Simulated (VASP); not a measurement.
Here is a VASP 6.6.1 calculation.

Contents of INCAR:

```
ALGO = Fast
EDIFF = 1E-6
ENCUT = 520
GGA = PE
ISIF = 2
ISMEAR = -1
LASPH = True
LCHARG = True
LELF = True
LREAL = False
LVHAR = True
LWAVE = False
NBANDS = 18
NELM = 80
PREC = Accurate
SIGMA = 0.15
```

The input KPOINTS:

```
k-points
0
Gamma
  14 14 14
```

Contents of POSCAR:

```
TiNi
1.0
    3.0143667765      0.0000000000      0.0000000000
    0.0000000000      3.0143667765      0.0000000000
    0.0000000000      0.0000000000      3.0143667765
Ti Ni
1 1
Direct
    0.5000000000      0.5000000000      0.5000000000
    0.0000000000      0.0000000000      0.0000000000
```

Potentials or basis: VASP PAW PBE potentials, release 64 (Ti_sv, Ni).

The run is started by

```bash
$ cat potpaw_PBE.64/Ti_sv/POTCAR potpaw_PBE.64/Ni/POTCAR > POTCAR
$ mpirun -np 1 vasp_std > vasp.out
```

Q: What does it give for the band gap on the k mesh?

A: None (metal or under the smearing width).

Q: What does it give for the pressure?

A: -0.2 GPa.

Spin polarisation is off, so any magnetic state and its effect on volume and gap are missing.

Run time: the PBE single point behind this (2 atoms in its input) took 49 s on one MPI rank of AMD EPYC 9R45 (Zen 5). The host was shared with other jobs.
